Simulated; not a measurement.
# MoSe2 (R3m): further runs

One crystal, MoSe2, is run at these levels: PBEsol; tasks: single point, equation of state.

Program: an electronic-structure code. These are calculated values, not measurements. Logs are shortened: lines on timing, memory, paths and dates and some standing lists are left out, and cuts for length are marked.

**1. Starting point**

Symmetry: R3m, No. 160, trigonal system. Conventional cell: a = 3.320 Å, b = 3.320 Å, c = 20.579 Å, α = 90.00°, β = 90.00°, γ = 120.00°. Around Mo (site symmetry 3m) lie 6 Se at 2.53 Å. Se (site symmetry 3m) is surrounded by 3 Mo at 2.53 Å. Se (site symmetry 3m) has 3 Mo at 2.53 Å as nearest neighbours.

Measurements of this composition are mostly on another form, of space group No. 194.

**2. Single point, PBEsol, 20.52 Å³/atom (volume scaled by 0.94)**

Contents of input.yaml:

```yaml
crystal:
  lattice:
    - [1.6261800074, 0.938875465, 6.7197514515]
    - [-1.6261800074, 0.938875465, 6.7197514515]
    - [0.0, -1.8777509301, 6.7197514515]
  atoms:
    - { symbol: Mo, position: [0.66675996, 0.66675996, 0.66675996] }
    - { symbol: Se, position: [0.25306245, 0.25306245, 0.25306245] }
    - { symbol: Se, position: [0.41384459, 0.41384459, 0.41384459] }
kpoints:
  mp_grid: { grid: [9, 9, 9] }
scf:
  occupations: { method: fermi_dirac, width: 0.05 }
hamiltonian:
  xc: pbesol
  pseudopotentials: { kind: all_electron, lapw: { basis_error: 0.002 } }
output:
  forces: true
  stress: true
  eigenvalues: true
```

Potentials or basis: all-electron LAPW, scalar-relativistic.

Started as:

```sh
$ dft run input.yaml --threads 2 --pin off --max-ram 6144MiB --backend cpu --events-out ev --progress --plain --runs-dir out
```

Standard output:

```text
Warning: RAYON_NUM_THREADS=2 ignored (pool sized by the plan → 2); use --threads N
LAPW: plane waves up to 8.508 Å⁻¹, error target 2.0e-3 eV per atom; small_component_spin mean_spin; Se in spheres of 1.221 Å, 24 of its electrons in bands, Dirac shells []; Mo in spheres of 1.259 Å, 30 of its electrons in bands, Dirac shells [] (how accurate: hamiltonian.pseudopotentials.lapw.basis_error, Limitations)
Engine: dft, x86_64-unknown-linux-gnu
Pseudopotentials: kind: all_electron
Pseudopotential: Mo, LAPW, valence charge 30, lapw/all_electron/scalar/gaussian/Mo, Koelling and Harmon's equation, gaussian nucleus
Pseudopotential: Se, LAPW, valence charge 24, lapw/all_electron/scalar/gaussian/Se, Koelling and Harmon's equation, gaussian nucleus
Functional definition: PBEsol
  exchange = pbesol_x
  correlation = pbesol_c
Crystal: 3 atoms, lattice volume = 61.558 Å³
Basis set: ecut = 275.77968978156395 eV, 661 PW (Γ), FFT grids on a1−a3, a2−a3, a3, exchange–correlation at level 2
Bands: 47, of which v1, the nominal top of the filled ones, is band 39 counted from 1 (38 counted from 0)
Symmetry: 6 space group operations
Space group: R3m (ITA 160), of the structure as read, at distance tolerance 3.9e-5 Å
k-points: 85 of 729 (time reversal used)
Non-local potential: Mo, projectors of the file, none
Non-local potential: Se, projectors of the file, none
Initial density: superposition of atomic densities (chi_scale 0.1, normalization cell, long waves kept (reshape's long-wave potential 0.22 eV rms))
Initial wavefunctions: plane waves of lowest kinetic energy (no species holds an atomic orbital)
Functional: x = pbesol(κ = 0.804, μ = 0.12345679012345678), c = pbesol(β = 0.046)
iter 1 solved again at ethr=2.36e-3 eV; its pass at ethr=1.00e-1 eV (dr2=1.84e0 eV) is discarded
SCF iter   1: F=—  HF=-242283.929545 eV  |F-HF|=—  |Δ(HF+E_count)|=         —  Δρ=4.92e-2  dr2=1.84e0  ethr=2.36e-3  ⟨swp⟩=2.0  Hψ=24993  notcnv=0
preconditioner: auto → Resta (q_TF=auto, 2.838 Å⁻¹)  ε∞=4.2  [insulator: Δε(μ)=1.128 eV  Ē_g=11.209 eV  σ=0.050 eV  W_gap=1.00  n_scr=30 (ndim 8)  ℏωp=20.1 eV  f_vac=0.172  D(μ)=0.00/eV (n_scr^D=0)  ε∞_Penn≈4.2]
SCF iter   2: F=—  HF=-242283.466600 eV  |F-HF|=—  |Δ(HF+E_count)|=   4.63e-1  Δρ=2.81e-2  dr2=2.40e0  ethr=2.36e-3  ⟨swp⟩=2.6  Hψ=12564  notcnv=0
SCF iter   3: F=—  HF=-242283.111869 eV  |F-HF|=—  |Δ(HF+E_count)|=   3.55e-1  Δρ=1.61e-2  dr2=2.43e-1  ethr=2.36e-3  ⟨swp⟩=2.1  Hψ=11213  notcnv=0
iter 4 solved again at ethr=1.21e-5 eV; its pass at ethr=3.12e-4 eV (dr2=9.43e-3 eV) is discarded
SCF iter   4: F=—  HF=-242283.037075 eV  |F-HF|=—  |Δ(HF+E_count)|=         —  Δρ=2.61e-3  dr2=9.44e-3  ethr=1.21e-5  ⟨swp⟩=2.0  Hψ=20713  notcnv=0
the basis was enlarged: its passes take 57.5 KiB over the memory plan, 2 of 2 planned eigensolver slots
SCF iter   5: F=—  HF=-242283.037222 eV  |F-HF|=—  |Δ(HF+E_count)|=   1.46e-4  Δρ=1.52e-3  dr2=2.75e-3  ethr=1.21e-5  ⟨swp⟩=2.0  Hψ=11815  notcnv=0
SCF iter   6: F=—  HF=-242283.036840 eV  |F-HF|=—  |Δ(HF+E_count)|=   3.81e-4  Δρ=6.18e-4  dr2=4.41e-4  ethr=3.52e-6  ⟨swp⟩=2.0  Hψ=11815  notcnv=0
SCF iter   7: F=—  HF=-242283.036960 eV  |F-HF|=—  |Δ(HF+E_count)|=   1.20e-4  Δρ=2.02e-4  dr2=8.60e-5  ethr=5.65e-7  ⟨swp⟩=2.5  Hψ=11883  notcnv=0
SCF iter   8: F=—  HF=-242283.036970 eV  |F-HF|=—  |Δ(HF+E_count)|=   9.47e-6  Δρ=9.76e-5  dr2=1.50e-5  ethr=1.10e-7  ⟨swp⟩=2.3  Hψ=11854  notcnv=0
SCF iter   9: F=—  HF=-242283.036974 eV  |F-HF|=—  |Δ(HF+E_count)|=   4.07e-6  Δρ=1.90e-5  dr2=3.88e-7  ethr=1.92e-8  ⟨swp⟩=3.0  Hψ=12039  notcnv=0
SCF iter  10: F=-242283.036974 eV  HF=-242283.036974 eV  |F-HF|=1.07e-8  |Δ(HF+E_count)|=   3.67e-7  Δρ=5.67e-6  dr2=4.60e-8  ethr=4.97e-10  ⟨swp⟩=3.0  Hψ=12351  notcnv=0
SCF 1 converged in 10 iterations: F = -242283.036974 eV  dr2 = 4.60e-8
SCF converged after 10 iterations
Free energy (F): -242283.036974 eV
Harris-Foulkes:  -242283.036974 eV  (|F-HF|=1.07e-8)
Internal energy: -242283.036974 eV  (E = F + TS)
E sigma→0 (E₀):  -242283.036974 eV
Entropy (-TS):   -0.000000 eV (-0.000 meV/atom)
Fermi energy:    13.500591 eV
--- Per-component energies (eV) ---
  E_band       = -7398.720712
  E_kinetic    = 249396.050415
  E_xc         = -8014.550279
  E_electrostatic = -483664.537110  (all electrons and nuclei)
  E_smearing   = -0.000000  (= −TS)
  E_closure    = 0.000000  (closes the sum)
  E_atoms      = -242261.486581  (free atoms, spherical and without spin; not in F)
  Σ components = -242283.036974   (vs F -242283.036974, Δ=0.00e0)
  Basis errors (estimates in eV, not in F): energy 8.2e-4 per atom: plane waves 7.2e-4 (4.2e-4 summed), levels above the bands 3.7e-78, relativity 3.3e-8, radial functions 9.6e-5, core shells 1.7e-6; eigenvalues (radial functions only) 3.0e-6; not estimated: angular momenta, meshes, grids; target (lapw.basis_error) 2.0e-3; muffin-tin radii Se 1.221 Å, Mo 1.259 Å
--- Forces (eV/Å), atoms counted from 1 ---
  atom   1  Mo    -0.00000000    -0.00000000     0.02396531
  atom   2  Se     0.00000000     0.00000000    -0.91908438
  atom   3  Se    -0.00000000    -0.00000000     0.89505070
  max |Σ_I F_I| component: 6.84e-5 eV/Å
--- Stress (GPa, compression-positive) ---
        3.984705       0.000000       0.000000
        0.000000       3.984705      -0.000000
        0.000000      -0.000000       7.234401
  P = ⅓ Tr σ = 5.0679 GPa (50.679 kbar)
--- Band table (eV; the first three rows and the last of 85) ---
  k-point 0: bands = ["-362.5586", "-362.5296", "-362.5296", "-204.7116", "-204.7116", "-204.7063", "-204.6857", "-204.6857", "-194.6018", "-194.6001", "-134.2864", "-134.2864", "-134.2850", "-134.2850", "-134.2298", "-134.2276", "-47.9768", "-34.7366", "-34.7366", "-34.7351", "-34.7351", "-34.6969", "-34.6969", "-34.6946", "-34.6946", "-34.6809", "-34.6770", "-22.2091", "-21.9817", "-21.9817", "-1.9594", "-0.5873", "6.5535", "10.3081", "10.3081", "11.3972", "11.3972", "11.8666", "11.9883", "15.7018", "15.7018", "16.1271", "16.1271", "18.3646", "20.5843", "21.2905", "23.7976"]
  k-point 1: bands = ["-362.5586", "-362.5296", "-362.5296", "-204.7116", "-204.7116", "-204.7063", "-204.6857", "-204.6857", "-194.6018", "-194.6001", "-134.2864", "-134.2864", "-134.2850", "-134.2850", "-134.2298", "-134.2276", "-47.9734", "-34.7365", "-34.7360", "-34.7351", "-34.7345", "-34.6970", "-34.6970", "-34.6948", "-34.6946", "-34.6806", "-34.6767", "-22.2006", "-22.0195", "-21.9902", "-1.7754", "-0.5037", "6.7742", "9.8797", "10.4947", "10.6149", "11.1117", "11.9761", "12.2875", "15.2920", "15.3814", "15.8500", "15.9750", "19.2506", "20.8669", "22.2082", "23.2964"]
  k-point 2: bands = ["-362.5586", "-362.5296", "-362.5296", "-204.7116", "-204.7116", "-204.7063", "-204.6857", "-204.6857", "-194.6018", "-194.6001", "-134.2864", "-134.2864", "-134.2850", "-134.2850", "-134.2298", "-134.2276", "-47.9649", "-34.7364", "-34.7351", "-34.7344", "-34.7330", "-34.6973", "-34.6972", "-34.6954", "-34.6948", "-34.6799", "-34.6759", "-22.1790", "-22.1139", "-22.0114", "-1.2683", "-0.2742", "7.2835", "8.9868", "9.5489", "10.5257", "10.9923", "11.7808", "11.9389", "14.4256", "15.3091", "15.6183", "16.4539", "19.9352", "21.5607", "21.9536", "22.4153"]
  k-point 84: bands = ["-362.5586", "-362.5296", "-362.5296", "-204.7116", "-204.7116", "-204.7063", "-204.6857", "-204.6857", "-194.6018", "-194.6001", "-134.2864", "-134.2864", "-134.2850", "-134.2850", "-134.2298", "-134.2276", "-47.9734", "-34.7365", "-34.7360", "-34.7351", "-34.7345", "-34.6970", "-34.6970", "-34.6948", "-34.6946", "-34.6805", "-34.6768", "-22.2006", "-22.0195", "-21.9902", "-1.6365", "-0.7219", "7.4934", "9.6393", "9.8694", "10.4849", "11.1278", "11.4592", "12.7545", "15.3030", "15.5831", "15.7615", "16.0500", "19.7055", "21.7842", "22.4646", "22.8253"]
```

It took 45 s on 2 threads of Intel Xeon Platinum 8488C (Sapphire Rapids), shared host; peak memory 0.63 GiB.

What came out:

```yaml
Free_energy: -242283.0370 eV
Pressure: 5.1 GPa
Largest_force: 0.919 eV/Å
Band_gap_on_the_k_mesh: 1.19 eV, indirect (least direct gap 1.57 eV)
```

Caveat: an odd mesh through Γ misses points on the zone boundary, where band edges often lie.

**3. Single point, PBEsol, 20.96 Å³/atom (volume scaled by 0.96)**

input.yaml, as its differences from that of step 2:

```diff
@@ -2,5 +2,5 @@
   lattice:
-    - [1.6261800074, 0.938875465, 6.7197514515]
-    - [-1.6261800074, 0.938875465, 6.7197514515]
-    - [0.0, -1.8777509301, 6.7197514515]
+    - [1.6376323566, 0.9454874819, 6.767075204]
+    - [-1.6376323566, 0.9454874819, 6.767075204]
+    - [0.0, -1.8909749639, 6.767075204]
   atoms:
```

Potentials or basis: all-electron LAPW, scalar-relativistic.

Started as:

```sh
$ dft run input.yaml --threads 2 --pin off --max-ram 6144MiB --backend cpu --events-out ev --progress --plain --runs-dir out
```

Run time: 47 s. Hardware: 2 threads of Intel Xeon Platinum 8488C (Sapphire Rapids), shared host; peak memory 0.64 GiB.

Results (log left out):

```
Free energy            : -242283.0661 eV
Pressure               : 2.1 GPa
Largest force          : 0.548 eV/Å
Band gap on the k mesh : 1.19 eV, indirect (least direct gap 1.52 eV)
```

Caveat: an odd mesh through Γ misses points on the zone boundary, where band edges often lie.

**4. Single point, PBEsol, 21.39 Å³/atom (volume scaled by 0.98)**

input.yaml, as its differences from that of step 3:

```diff
@@ -2,5 +2,5 @@
   lattice:
-    - [1.6376323566, 0.9454874819, 6.767075204]
-    - [-1.6376323566, 0.9454874819, 6.767075204]
-    - [0.0, -1.8909749639, 6.767075204]
+    - [1.6489267298, 0.9520082913, 6.813746163]
+    - [-1.6489267298, 0.9520082913, 6.813746163]
+    - [0.0, -1.9040165826, 6.813746163]
   atoms:
```

Started as:

```sh
$ dft run input.yaml --threads 2 --pin off --max-ram 6144MiB --backend cpu --events-out ev --progress --plain --runs-dir out
```

Wall time 64 s (2 threads of Intel Xeon Platinum 8488C (Sapphire Rapids), shared host); peak memory 0.63 GiB.

The run converged. Its results:

```
Free energy            : -242283.0725 eV
Pressure               : -0.5 GPa
Largest force          : 0.207 eV/Å
Band gap on the k mesh : 1.19 eV, indirect (least direct gap 1.47 eV)
```

Caveat: an odd mesh through Γ misses points on the zone boundary, where band edges often lie.

**5. Single point, PBEsol, 21.83 Å³/atom**

input.yaml, as its differences from that of step 4:

```diff
@@ -2,5 +2,5 @@
   lattice:
-    - [1.6489267298, 0.9520082913, 6.813746163]
-    - [-1.6489267298, 0.9520082913, 6.813746163]
-    - [0.0, -1.9040165826, 6.813746163]
+    - [1.6600684646, 0.9584409749, 6.859786385]
+    - [-1.6600684646, 0.9584409749, 6.859786385]
+    - [0.0, -1.9168819498, 6.859786385]
   atoms:
```

Started as:

```sh
$ dft run input.yaml --threads 2 --pin off --max-ram 6144MiB --backend cpu --events-out ev --progress --plain --runs-dir out
```

It took 66 s on 2 threads of Intel Xeon Platinum 8488C (Sapphire Rapids), shared host; peak memory 0.63 GiB.

Results (log left out):

```
Free energy            : -242283.0586 eV
Pressure               : -2.9 GPa
Largest force          : 0.129 eV/Å
Band gap on the k mesh : 1.17 eV, indirect (least direct gap 1.43 eV)
```

Caveat: an odd mesh through Γ misses points on the zone boundary, where band edges often lie.

**6. Single point, PBEsol, 22.27 Å³/atom (volume scaled by 1.02)**

input.yaml, as its differences from that of step 5:

```diff
@@ -2,5 +2,5 @@
   lattice:
-    - [1.6600684646, 0.9584409749, 6.859786385]
-    - [-1.6600684646, 0.9584409749, 6.859786385]
-    - [0.0, -1.9168819498, 6.859786385]
+    - [1.6710626159, 0.9647884511, 6.9052167579]
+    - [-1.6710626159, 0.9647884511, 6.9052167579]
+    - [0.0, -1.9295769022, 6.9052167579]
   atoms:
```

Potentials or basis: all-electron LAPW, scalar-relativistic.

Started as:

```sh
$ dft run input.yaml --threads 2 --pin off --max-ram 6144MiB --backend cpu --events-out ev --progress --plain --runs-dir out
```

It took 65 s on 2 threads of Intel Xeon Platinum 8488C (Sapphire Rapids), shared host; peak memory 0.63 GiB.

It converged, with:

| Quantity | Value |
| --- | --- |
| Free energy | -242283.0265 eV |
| Pressure | -5.0 GPa |
| Largest force | 0.420 eV/Å |
| Band gap on the k mesh | 1.15 eV, indirect (least direct gap 1.39 eV) |

Caveat: an odd mesh through Γ misses points on the zone boundary, where band edges often lie.

**7. Single point, PBEsol, 22.70 Å³/atom (volume scaled by 1.04)**

input.yaml, as its differences from that of step 6:

```diff
@@ -2,5 +2,5 @@
   lattice:
-    - [1.6710626159, 0.9647884511, 6.9052167579]
-    - [-1.6710626159, 0.9647884511, 6.9052167579]
-    - [0.0, -1.9295769022, 6.9052167579]
+    - [1.6819139759, 0.9710534867, 6.9500570842]
+    - [-1.6819139759, 0.9710534867, 6.9500570842]
+    - [0.0, -1.9421069735, 6.9500570842]
   atoms:
```

Started as:

```sh
$ dft run input.yaml --threads 2 --pin off --max-ram 6144MiB --backend cpu --events-out ev --progress --plain --runs-dir out
```

It took 62 s on 2 threads of Intel Xeon Platinum 8488C (Sapphire Rapids), shared host; peak memory 0.62 GiB.

The run converged. Its results:

```yaml
Free_energy: -242282.9782 eV
Pressure: -6.8 GPa
Largest_force: 0.688 eV/Å
Band_gap_on_the_k_mesh: 1.14 eV, indirect (least direct gap 1.35 eV)
```

Caveat: an odd mesh through Γ misses points on the zone boundary, where band edges often lie.

**8. Single point, PBEsol, 23.14 Å³/atom (volume scaled by 1.06)**

input.yaml, as its differences from that of step 7:

```diff
@@ -2,5 +2,5 @@
   lattice:
-    - [1.6819139759, 0.9710534867, 6.9500570842]
-    - [-1.6819139759, 0.9710534867, 6.9500570842]
-    - [0.0, -1.9421069735, 6.9500570842]
+    - [1.6926270926, 0.9772387075, 6.9943261572]
+    - [-1.6926270926, 0.9772387075, 6.9943261572]
+    - [0.0, -1.9544774151, 6.9943261572]
   atoms:
```

Started as:

```sh
$ dft run input.yaml --threads 2 --pin off --max-ram 6144MiB --backend cpu --events-out ev --progress --plain --runs-dir out
```

Wall time 59 s (2 threads of Intel Xeon Platinum 8488C (Sapphire Rapids), shared host); peak memory 0.61 GiB.

It converged, with:

- Free energy: -242282.9154 eV
- Pressure: -8.5 GPa
- Largest force: 0.936 eV/Å
- Band gap on the k mesh: 1.12 eV, indirect (least direct gap 1.32 eV)

Caveat: an odd mesh through Γ misses points on the zone boundary, where band edges often lie.

**9. Equation of state, PBEsol**

Potentials or basis: all-electron LAPW, scalar-relativistic.

No new run: the results of the series are fitted here.

What came out:

```yaml
Equilibrium_volume: 21.30 Å³/atom
Bulk_modulus_at_fixed_shape_and_positions: 124 GPa
Pressure_derivative_of_the_bulk_modulus: 4.6
```

Energy against volume, from the lowest point:
```
volume (Å³/atom)  energy (meV/atom)
          20.519              11.86
          20.956               2.15
          21.392               0.00
          21.829               4.65
          22.265              15.35
          22.702              31.46
          23.139              52.37
```

Caveat: the cell was scaled at fixed shape and fractional positions, which overstates the stiffness of a crystal with free parameters, most of all of layers and chains.

**10. The reference run**

An earlier run on the cell as given: functional PBE; potentials or basis all-electron LAPW, scalar-relativistic; cutoff 285 eV (chosen from the basis error); basis error allowed 0.001 eV/atom; k mesh 9 × 9 × 9; occupations fermi-dirac, width 0.05 eV; no spin polarisation.

* Pressure: 1.4 GPa
* Largest force: 0.219 eV/Å
* Band gap on the k mesh: 1.18 eV, indirect (least direct gap 1.43 eV)
